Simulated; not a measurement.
# AgI: how strain makes field gradients

```xyz
2
Lattice="0.0000 3.0335 3.0335 3.0335 0.0000 3.0335 3.0335 3.0335 0.0000" Properties=species:S:1:pos:R:3 pbc="T T T"
Ag    0.0000    0.0000    0.0000
I     3.0335    3.0335    3.0335
```

Atom numbers follow the list: Ag1, I2.

The cell is COD entry 1509386, as deposited and not checked against the literature; nothing was relaxed.

Level of theory: DFT, PBE, all-electron PAW with datasets made for the crystal, scalar-relativistic.

Sampling and basis: a Γ-centred 8×8×8 k mesh, Fermi–Dirac smearing of 0.02 eV, cutoff 240 eV (chosen by the program for this cell), no spin polarisation.

The strain is applied along the Cartesian axes of the cell as listed (the other components stay zero). Fractional coordinates are held (clamped ions).

The columns are Cartesian components of the electric field gradient at the nuclei, in 10²¹ V/m².

Spin–orbit coupling is left out, which moves gradients at and beside heavy atoms by some per cent and at worst by a factor of two.

Only quantities that a quadratic follows smoothly over the whole series are listed; rougher ones are left out.

```csv
εxx = εyy,Vzz at Ag1,Vzz at I2
-0.0300,1.48,-4.11
-0.0200,0.95,-2.82
-0.0100,0.45,-1.45
0.0000,0.00,0.00
0.0100,-0.42,1.51
0.0300,-1.17,4.68
```

Q: Fit the series and give the gradient–strain slopes.

A: Least-squares fits y = p0 + p1 x + p2 x² to the rows give Vzz at Ag1: p1 = -44.1, p2 = 170; Vzz at I2: p1 = 147, p2 = 320. The slopes p1 are in 10²¹ V/m² per unit strain, for clamped ions.

Q: One run, at εxx = εyy = 0.0200, is withheld. Predict its row.

A: The fits give -0.81, 3.06; the run gave -0.81, 3.07.

Cost: 7 timed runs behind this (inputs of 2 atoms) took 9 to 13 s of wall time each (median 9.4 s), on one thread of various Arm Neoverse and Intel Xeon processors. Launch command: `dft run input.yaml --threads 1 --pin off --max-ram 3072MiB --backend cpu --events-out ev --progress --plain --runs-dir out`. The hosts were shared, so the times are rough. The program was a development build.
